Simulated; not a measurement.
## One structure, 3 elements: GaN, GaP, GaAs

Plane-wave DFT with scalar-relativistic PAW potentials, cutoff 420 eV, Γ-centred meshes chosen by cell and gap, Gaussian smearing with energies taken to zero width. Every cell was relaxed (cell and atoms) in a run of its own, within the symmetry of its start. Functional: LDA.

All members share space group P6_3mc and the same sites; only the element on one set of sites changes (N, P, As). Members needn't be the stable form of their composition. Energies over the elements, where given, are against the elements' standard states in the same functional (H₂, N₂, O₂ and halogens uncorrected, Hg as a solid). The first member:

Space group P6_3mc (No. 186). a = 3.152 Å, b = 3.152 Å, c = 5.138 Å, α = 90.00°, β = 90.00°, γ = 120.00°
```
atom site symmetry x y z
  Ga    2b       3m.  0.6667  0.3333  0.4993
   N    2b       3m.  0.6667  0.3333  0.8757
```

Problem. How do size, gap and binding change down the group?

Solution.
| compound | V (Å³/atom) | a (Å) | c (Å) | gap on mesh (eV) | energy over elements (eV/atom) |
| --- | --- | --- | --- | --- | --- |
| GaN | 11.05 | 3.152 | 5.138 | 2.13 | -0.769 |
| GaP | 19.58 | 3.799 | 6.265 | 1.29 | -0.406 |
| GaAs | 21.97 | 3.947 | 6.512 | 0.50 | -0.312 |

Over the series the volume grows at each step down the group; the gap narrows; binding against the elements weakens. The p levels of the anion rise down the group and lift the valence band, the usual cause of such narrowing. Less electronegative, larger anions gain less from charge transfer and lattice energy, in line with the weaker binding.

Time and hardware: 7 timed runs behind this (inputs of 2 to 4 atoms) took 0.66 to 46 s of wall time each (median 22 s), on 1 to 4 threads of various AMD EPYC and Intel Xeon processors (where recorded). Some hosts were shared, so the times are rough. The program was a development build.
